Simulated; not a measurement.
Runs of the program on SiO2. The structure is orthorhombic, space group Ama2 (No. 40). The conventional cell has a = 8.277 Å, b = 8.809 Å, c = 4.962 Å, α = 90.00°, β = 90.00°, γ = 90.00°. Si (site symmetry 1) is surrounded by 4 O at 1.61 Å. Around O (site symmetry 1) lie 2 Si at 1.61 Å. O (site symmetry 2) has 2 Si at 1.61 Å as nearest neighbours. O (site symmetry m) is surrounded by 2 Si at 1.61 Å. The cell comes from a database or a generator and needn't be the stable form of this composition.

| task | level | cell | cutoff (eV) | points for each segment of the path | gap on the mesh (eV) | pressure (GPa) | relaxed volume (Å³/atom) | largest force (eV/Å) |
| --- | --- | --- | --- | --- | --- | --- | --- | --- |
| relaxation of cell and atoms | r2SCAN+D3(BJ) | relaxed | 500 | - | 6.49 | 0.0 | (a) | 0.01 |
| band structure | LDA | as given | 420 | 10 | (c) | -1.5 | - | 0.10 |
| relaxation of cell and atoms | PBEsol | relaxed | 420 | - | 5.70 | 0.0 | 15.34 | - |
| band structure | r2SCAN | as given | 500 | 10 | (b) | 0.1 | - | 0.02 |
| relaxation of cell and atoms | PBEsol+D4 | relaxed | 420 | - | 5.77 | 0.0 | (d) | - |

Alike in all rows: potentials or basis built-in PAW; no spin polarisation; k mesh 4 × 6 × 6; smearing fermi-dirac 0.05 eV.

Fill in the values left out.

(a) 14.72; (b) 6.42; (c) 5.58; (d) 14.88.

Caveats: the PAW data sets come from PBE, with cores solved anew for the run's functional, which leaves a small shift of forces and pressure; the plane-wave basis is chosen anew once the cell has moved, so the energies of steps on either side of that aren't comparable (some runs).

A k mesh can miss the band edges.

Not every run made on this cell is shown here.

Wall-clock times with 12 atoms in the input: PBEsol cell relaxation, 47 s; PBEsol+D4 cell relaxation, 56 s; r2SCAN band structure, 60 s; LDA band structure, 64 s; r2SCAN+D3(BJ) cell relaxation, 79 s. They ran on 4 threads of Arm Neoverse V1 or Arm Neoverse V2. Launch command: `dft run input.yaml --threads 4 --pin off --max-ram 11264MiB --backend cpu --events-out ev --progress --plain --runs-dir out`. Each time covers all that its run computed. The hosts were shared with other jobs. The program was a development build.
